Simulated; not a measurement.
BaAs2Ru2:

```
Ba Ru As
1.0
    -2.08560    2.08560    6.21246
     2.08560   -2.08560    6.21246
     2.08560    2.08560   -6.21246
Ba Ru As
1 2 2
Direct
  0.00000 0.00000 0.00000
  0.25000 0.75000 0.50000
  0.75000 0.25000 0.50000
  0.34863 0.34863 0.00000
  0.65137 0.65137 0.00000
```

The cell is a database's computed one.

Base run:

| Quantity | Value |
| --- | --- |
| Program | unnamed code |
| Functional | PBEsol |
| Potentials or basis | built-in PAW |
| Cutoff | 420 eV (not typed: the program's choice for these potentials) |
| k mesh | 9 × 9 × 9 |
| Occupations | fermi-dirac, width 0.05 eV |
| Spin | no spin polarisation |

Its results: band gap on the k mesh none (metal or under the smearing width); pressure -3.0 GPa; largest force 0.060 eV/Å.

**Question.** The run is repeated on the same cell with these changes: functional from PBEsol to LDA. What comes out?

**Answer.** Band gap on the k mesh none (metal or under the smearing width); pressure -5.7 GPa; largest force 0.169 eV/Å.

LDA binds more tightly than PBEsol, so the same cell stands under less pressure.

Caveats: spin-orbit coupling is left out, which moves the levels of the heavy elements; the PAW data sets come from PBE, with cores solved anew for the run's functional, which leaves a small shift of forces and pressure.

Wall-clock times with 5 atoms in the input: LDA band structure, 6.6 s; PBEsol band structure, 7.2 s. They ran on 2 threads of AMD EPYC 9R45 (Zen 5). Launch command: `dft run input.yaml --threads 2 --pin off --max-ram 5632MiB --backend cpu --events-out ev --progress --plain --runs-dir out`. The times give a sense of scale, and aren't a controlled comparison. The hosts were shared, and the program was a development build.
